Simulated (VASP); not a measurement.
Input of a VASP 6.6.1 run:

Contents of INCAR:

```
SYSTEM = WO2
ALGO = Normal ; EDIFF = 1E-6
ENCUT = 520 ; GGA = PS
ISIF = 2 ; ISMEAR = 0
ISPIN = 2 ; LASPH = .True.
LCHARG = .True. ; LDAU = .True.
LDAUJ = 0 0 ; LDAUL = 2 -1
LDAUPRINT = 1 ; LDAUTYPE = 2
LDAUU = 2 0 ; LELF = .True.
LMAXMIX = 4 ; LORBIT = 11
LREAL = .False. ; LVHAR = .True.
LWAVE = .False. ; MAGMOM = 0.5 -0.5 0 0 0 0
NELM = 80 ; PREC = Accurate
SIGMA = 0.05
```

The input KPOINTS:

```
k-points
0
Gamma
  5 5 8
  0 0 0
```

POSCAR

```
WO2
1.0
    4.8600002000      0.0000000000      0.0000000000
    0.0000000000      4.8600002000      0.0000000000
    0.0000000000      0.0000000000      2.7700001100
W O
2 4
Direct
    0.0000000000      0.0000000000      0.0000000000
    0.5000000000      0.5000000000      0.5000000000
    0.3000000000      0.3000000000      0.0000000000
    0.2000000000      0.8000000000      0.5000000000
    0.7000000000      0.7000000000      0.0000000000
    0.8000000000      0.2000000000      0.5000000000
```

Potentials or basis: VASP PAW PBE potentials, release 64 (W_sv, O).

Command:

```bash
$ cat potpaw_PBE.64/W_sv/POTCAR potpaw_PBE.64/O/POTCAR > POTCAR
$ mpirun -np 1 vasp_std > vasp.out
```

(1) Predict the largest force.

(2) Predict the band gap on the k mesh.

## Answers

(1) 3.741 eV/Å.

(2) none (metal or under the smearing width).

Caveat: the PAW data sets were made with another functional, which shifts forces and pressure a little.

The PBEsol+U single point behind this (6 atoms in its input) took 91 s (wall time) on one MPI rank of Intel Xeon Platinum 8488C (Sapphire Rapids). The host was shared, so the time is rough.
